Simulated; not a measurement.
PdRh under changes of volume

One of the cells (14.811 Å³/atom); the others are scaled copies at fixed shape and fractional positions:

```
Pd Rh
1.0
     1.37921    0.79629    4.49525
    -1.37921    0.79629    4.49525
     0.00000   -1.59258    4.49525
Pd Rh
1 1
Direct
  0.00000 0.00000 0.00000
  0.50000 0.50000 0.50000
```

The cell comes from a database or a generator and needn't be the stable form of this composition.

```yaml
Program: an electronic-structure code
Functional: HSE06
Potentials_or_basis: built-in PAW
Cutoff: "420 eV (not typed: the program's choice for these potentials)"
k_mesh: 6 × 6 × 6
Occupations: fermi-dirac, width 0.05 eV
Spin: no spin polarisation
```

| volume (Å³/atom) | energy over the lowest point (meV/atom) | pressure (GPa) |
| --- | --- | --- |
| 13.922 | 3.00 | 4.2 |
| 14.218 | 0.00 | -0.8 |
| 14.515 | 5.70 | -5.2 |
| 14.811 | 19.01 | -9.0 |
| 15.107 | 38.82 | -12.3 |
| 15.403 | 64.31 | -15.2 |
| 15.699 | ? | ? |

Question: What does the run at 15.699 Å³/atom give?

Answer: Energy over the lowest point 94.57 meV/atom; pressure -17.7 GPa.

Worked out: A Birch-Murnaghan fit of order 3 (a polynomial in V^(-2/3)) to the other rows has its minimum at 14.17 Å³/atom with B0 = V·E''(V) = 231 GPa and B' = 5.8 at fixed shape and positions, which overstates the stiffness. It gives 94.68 meV/atom at 15.699 Å³/atom, against the run's 94.57, and -dE/dV = -17.6 GPa, against -17.7.

Energies are extrapolated to zero smearing.

Caveats: all runs use coarse meshes; the PAW data sets come from PBE, with cores solved anew for the run's functional, which leaves a small shift of forces and pressure; the thresholds are loose for stress.

Timing: 7 timed runs behind this (HSE06 single point; inputs of 2 atoms) needed 14 to 24 s of wall time each (median 15 s), on one NVIDIA H100 GPU, with 2 threads of AMD EPYC 7R13 (Zen 3). The hosts were shared, so the times are rough. The program was a development build.
